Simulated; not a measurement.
Method: DFT PBE, scalar-relativistic, plane waves, PAW. Cutoff 420 eV, Γ-centred meshes of about 0.25 Å⁻¹ or finer for metals and 0.3 Å⁻¹ for insulators (2π included), Gaussian smearing. No spin polarisation.

Relaxed structures of ZrB2, with energies over the first row. Coordination counts B atoms around Zr (those within 1.25 times the shortest such distance or 1.15 times the sum of covalent radii, 1.27 where that leaves under three).

```json
{"#": "1", "form": "ThSi2 type, I4_1/amd", "sites": "Zr 4a; B 8e", "V (Å³/atom)": "10.3", "coordination": "Zr 12", "ΔE (meV/atom)": "0"}
{"#": "2", "form": "R-3m", "sites": "Zr 6c; B 6c, 6c", "V (Å³/atom)": "11.2", "coordination": "Zr 10", "ΔE (meV/atom)": "383"}
```

A further structure, relaxed alike:

```
CELL_PARAMETERS angstrom
3.17071 0.00000 0.00000
-1.58536 2.74592 0.00000
0.00000 0.00000 3.54313
ATOMIC_POSITIONS crystal
Zr 0.00000 0.00000 0.50000
B 0.33333 0.66667 0.00000
B 0.66667 0.33333 0.00000
```

Problem. Where does it fall in the ranking, and at what energy?

Solution. It is the lowest, 58 meV/atom below row 1, with space group P6/mmm (No. 191) and 10.3 Å³/atom; it is of the AlB2 type. Counting B atoms around Zr, this cell and row 1 both have Zr 12. This cell holds B–B nets (shortest 1.83 Å); row 1 holds B–B bonds in all directions (shortest 1.81 Å). Zr is surrounded by 12 B at 2.55 Å and 6 Zr at 3.17 Å; B has 3 B at 1.83 Å and 6 Zr at 2.55 Å.

Trial moments fell under 0.15 μB along the way in P6/mmm, I4_1/amd and R-3m; another start might hold them. With atoms moved at random, the further cell came back. Row 1 and row 2 had no clear such test and can be saddle points. The further cell has the structure into which a cell as deposited in COD relaxes. Some types were kept out of the candidates beforehand, so the set may lack a known form.

Wall-clock times, where recorded: PBE single point (3 runs, 3 to 6 atoms), 3 to 20 s each on one thread; PBE cell relaxation (4 runs, 3 to 6 atoms), 12 s to 1.7 min each on one thread; PBE phonon run, 1.9 min on 3 threads. They ran on Arm Neoverse V2. Launch command of the longest: `dft run input.yaml --threads 3 --pin off --max-ram 7680MiB --backend cpu --events-out ev --progress --plain --runs-dir out`. Each time covers all that its run computed. The hosts were shared, and the program was a development build.
